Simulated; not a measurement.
# Be2B (Fm-3m): how the settings move a single-point run

How sensitive is a single-point run of Be2B (Fm-3m) to its settings? A reference run comes first, then five runs with altered input.

Computed with an electronic-structure code (reference: DFT PBEsol, scalar-relativistic, plane waves, PAW, unless a step's input says otherwise).

1 further run of the same task is left out (set aside as unsound or not needed).

**1. Starting point**

It takes space group Fm-3m (No. 225, cubic). Conventional cell: a = 4.554 Å, b = 4.554 Å, c = 4.554 Å, α = 90.00°, β = 90.00°, γ = 90.00°. Around Be (site symmetry -43m) lie 4 B at 1.97 Å. B (site symmetry m-3m) is surrounded by 8 Be at 1.97 Å.

As a file:

```cif
data_structure
_symmetry_space_group_name_H-M 'P 1'
_symmetry_Int_Tables_number 1
_cell_length_a 3.2200
_cell_length_b 3.2200
_cell_length_c 3.2200
_cell_angle_alpha 60.000
_cell_angle_beta 60.000
_cell_angle_gamma 60.000
_cell_volume 23.61
loop_
_atom_site_label
_atom_site_type_symbol
_atom_site_fract_x
_atom_site_fract_y
_atom_site_fract_z
_atom_site_occupancy
Be1 Be 0.25000 0.25000 0.25000 1
Be2 Be 0.75000 0.75000 0.75000 1
B1 B 0.00000 0.00000 0.00000 1
```

**2. Baseline**

input.yaml reads:

```yaml
crystal:
  lattice:
    - [0.0, 2.2768877296, 2.2768877296]
    - [2.2768877296, 0.0, 2.2768877296]
    - [2.2768877296, 2.2768877296, 0.0]
  atoms:
    - { symbol: Be, position: [0.25, 0.25, 0.25] }
    - { symbol: Be, position: [0.75, 0.75, 0.75] }
    - { symbol: B, position: [0.0, 0.0, 0.0] }
basis:
  ecutwfc: 420
  ecutrho_ratio: 4
kpoints:
  mp_grid: { grid: [12, 12, 12] }
hamiltonian:
  xc: pbesol
scf:
  occupations: { method: gaussian, width: 0.05 }
output:
  forces: true
  stress: true
  eigenvalues: true
```

The run is started by

```bash
dft run input.yaml --threads 4 --pin off --max-ram 4096MiB --backend cpu --events-out ev --progress --plain --runs-dir out
```

**3. Changed: ecutwfc 350 eV, xc_grid 4**

input.yaml: that of step 2 with these lines changed.

```diff
@@ -10,4 +10,5 @@
 basis:
-  ecutwfc: 420
+  ecutwfc: "350 eV"
   ecutrho_ratio: 4
+  xc_grid: 4
 kpoints:
@@ -21,2 +22 @@
   stress: true
-  eigenvalues: true
```

**4. Variant: accuracy medium**

input.yaml: that of step 2 with these lines changed.

```diff
@@ -21,2 +21,2 @@
   stress: true
-  eigenvalues: true
+accuracy: medium
```

**5. Variant: ecutwfc 51.4 Ry, xc_grid 3**

input.yaml: that of step 2 with these lines changed.

```diff
@@ -10,4 +10,5 @@
 basis:
-  ecutwfc: 420
+  ecutwfc: "51.4 Ry"
   ecutrho_ratio: 4
+  xc_grid: 3
 kpoints:
@@ -21,2 +22 @@
   stress: true
-  eigenvalues: true
```

**6. Changing settings: mp_grid.grid [10, 10, 10]**

input.yaml: that of step 2 with these lines changed.

```diff
@@ -13,3 +13,3 @@
 kpoints:
-  mp_grid: { grid: [12, 12, 12] }
+  mp_grid: { grid: [10, 10, 10] }
 hamiltonian:
@@ -21,2 +21,5 @@
   stress: true
-  eigenvalues: true
+  write_density: true
+  write_potential: true
+  elf: true
+  volumetric_format: npy
```

**7. Changing settings: mp_grid.grid [6, 6, 6]**

input.yaml: that of step 2 with these lines changed.

```diff
@@ -13,3 +13,3 @@
 kpoints:
-  mp_grid: { grid: [12, 12, 12] }
+  mp_grid: { grid: [6, 6, 6] }
 hamiltonian:
@@ -21,2 +21 @@
   stress: true
-  eigenvalues: true
```

Q: Predict the outcome of this session. Wanted: for each run, ending; energy change; pressure; gap; force.

As calculated:

| run | ending | energy change | pressure (GPa) | gap (eV) | force (eV/Å) | cycles | time |
| --- | --- | --- | --- | --- | --- | --- | --- |
| reference | converged | 0 | -0.1 | 0.00 | 0.00 | 6 | 0.78 s |
| 1: ecutwfc 350 eV, xc_grid 4 | converged | +4.7 meV/atom | 0.0 | 0.00 | 0.00 | 6 | 0.63 s |
| 2: accuracy medium | converged | 0.0 meV/atom | -0.1 | 0.00 | 0.00 | 6 | 0.73 s |
| 3: ecutwfc 51.4 Ry, xc_grid 3 | converged | -0.5 meV/atom | -0.1 | 0.00 | 0.00 | 6 | 1.1 s |
| 4: mp_grid.grid [10, 10, 10] | converged | +1.2 meV/atom | -0.1 | 0.00 | 0.00 | 6 | 0.69 s |
| 5: mp_grid.grid [6, 6, 6] | converged | -1.2 meV/atom | -0.1 | 0.00 | 0.00 | 6 | 0.41 s |

Times don't compare one to one where runs were asked for different outputs or read a saved state (see the inputs); cycles may leave out searches for a lower state.

Residual by cycle in the longest SCF loop of each run; runs are numbered as in the table. The quantity is the density residual dr2, in eV.

| cycle | reference | run 1 | run 2 | run 3 | run 4 | run 5 |
| --- | --- | --- | --- | --- | --- | --- |
| 1 | 0.00751 | 0.00777 | 0.00751 | 0.00749 | 0.00787 | 0.00865 |
| 2 | 1.5e-4 | 1.6e-4 | 1.5e-4 | 1.5e-4 | 1.6e-4 | 1.5e-4 |
| 3 | 1.8e-5 | 1.9e-5 | 1.8e-5 | 1.8e-5 | 1.8e-5 | 2.0e-5 |
| 4 | 2.3e-8 | 3.0e-8 | 2.3e-8 | 2.2e-8 | 2.4e-8 | 2.5e-8 |
| 5 | 1.0e-10 | 7.0e-11 | 1.0e-10 | 1.5e-10 | 1.3e-10 | 4.0e-10 |
| 6 | 1.8e-12 | 2.0e-12 | 1.8e-12 | 2.1e-12 | 1.8e-12 | 3.7e-12 |

Of the converged runs whose energies compare with the reference's, «ecutwfc 350 eV, xc_grid 4» moves the energy most (+4.7 meV/atom) and «accuracy medium» least (0.0 meV/atom). Run 1 ran under the cutoff that the potentials recommend, as the log warns, so basis error is mixed into its values.

Timing: 6 timed runs behind this (inputs of 3 atoms) needed 0.41 to 1.1 s of wall time each (median 0.71 s), on 4 threads of Arm Neoverse N1. Among them: PBEsol single point, 0.78 s. The hosts were shared, so the times are rough. The program was a development build.
